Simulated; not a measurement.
# TiZn (Pm-3m), a sublattice moved along a line

All numbers below come from DFT PBEsol, scalar-relativistic, plane waves, PAW. Settings: plane waves to 420 eV, k-mesh 16×16×16 (Γ-centred), Gaussian smearing 0.15 eV. No spin polarisation. Energies are free energies at this smearing, counted from the undisturbed cell; pressure is positive in compression.

Zero of the scan (as given, not relaxed at this level; it stands at -2.8 GPa, and it needn't be the usual structure):

```xyz
2
Lattice="3.1237 0.0000 0.0000 0.0000 3.1237 0.0000 0.0000 0.0000 3.1237" Properties=species:S:1:pos:R:3 pbc="T T T"
Ti    1.5619    1.5619    1.5619
Zn    0.0000    0.0000    0.0000
```

Every Zn atom is moved by x along the Cartesian unit vector (-0.577, -0.577, -0.577); the cell and all other atoms stay fixed. The cell is metallic on the mesh throughout.

```tsv
x (Å)	ΔE (meV/cell)	force along x on the moved atoms (eV/Å)	pressure (GPa)
-0.3000	248.2	1.78	0.9
-0.1500	58.5	?	?
0.0000	0.0	0.00	-2.8
0.0750	?	-0.39	?
0.1125	32.6	-0.59	-2.3
0.1875	92.5	-1.02	-1.4
0.2250	135.0	-1.25	-0.7
0.2625	186.6	-1.51	0.0
```

By symmetry 0.3000 repeats -0.3000, -0.2250 repeats 0.2250, 0.1500 repeats -0.1500, -0.0750 repeats 0.0750 in energy; the slope of the energy along the path changes sign there.

Task: Give the withheld values.

Result: force along x on the moved atoms (eV/Å) at x (Å) = -0.1500: 0.80; pressure (GPa) at x (Å) = -0.1500: -1.9; ΔE (meV/cell) at x (Å) = 0.0750: 14.4; pressure (GPa) at x (Å) = 0.0750: -2.6.

Run times: 8 of the runs behind this (PBEsol single point; inputs of 2 atoms) needed 1.7 to 6.4 s of wall time each (median 6.2 s), on one thread (processor not recorded). The program was a development build.
